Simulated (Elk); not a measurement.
# HfO2: changing the functional

It takes space group Fm-3m (No. 225, cubic). The conventional cell has a = 5.115 Å, b = 5.115 Å, c = 5.115 Å, α = 90.00°, β = 90.00°, γ = 90.00°. Around Hf (site symmetry m-3m) lie 8 O at 2.21 Å. O (site symmetry -43m) is surrounded by 4 Hf at 2.21 Å.

Measurements of this composition are mostly on another form, of space group No. 14.

Kept alike: task band structure; k mesh 9 × 9 × 9; occupations fermi-dirac, width 0.05 eV; no spin polarisation. Program: Elk, all-electron APW+lo. The mesh is that of the run's cell of 3 atoms. No spin-orbit coupling.

| functional | band gap (eV) |
| --- | --- |
| LDA | 3.508 |
| PBE | 3.736 |
| PBEsol | 3.604 |

Gaps are the smaller of the mesh's and the band path's.

Q: What does the functional change here?

A: The band gap runs from 3.508 (LDA) to 3.736 eV (PBE). From PBE: LDA -0.228; PBEsol -0.132.

Cost: 3 timed runs behind this (inputs of 3 atoms) took 9.3 to 30 s of wall time each, on 4 threads of AMD EPYC 7R43 (Zen 3) or AMD EPYC 9R45 (Zen 5). The hosts were shared with other jobs.
